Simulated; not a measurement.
The system is YSn3.

```
CELL_PARAMETERS angstrom
4.70033 0.00000 0.00000
0.00000 4.70033 0.00000
0.00000 0.00000 4.70033
ATOMIC_POSITIONS crystal
Sn 0.00000 0.50000 0.50000
Sn 0.50000 0.00000 0.50000
Sn 0.50000 0.50000 0.00000
Y 0.00000 0.00000 0.00000
```

The cell is a database's computed one.

Base run:

```yaml
Program: an electronic-structure code
Functional: r2SCAN
Potentials_or_basis: all-electron LAPW, scalar-relativistic
Cutoff: 152 eV (chosen from the basis error)
Basis_error_allowed: 0.002 eV/atom
k_mesh: 6 × 6 × 6
Occupations: fermi-dirac, width 0.05 eV
Spin: no spin polarisation
```

Its results: pressure 0.0 GPa.

Q: The run is repeated on the same cell with these changes: functional from r2SCAN to PBEsol. What comes out?

A: Pressure -1.9 GPa.

Run times: of two timed runs behind this (inputs of 4 atoms), the shorter took 28 s of wall time and the longer 33 s, on 2 threads of Intel Xeon at 2.5 GHz (Skylake/Cascade Lake). The hosts were shared with other jobs. The program was a development build.
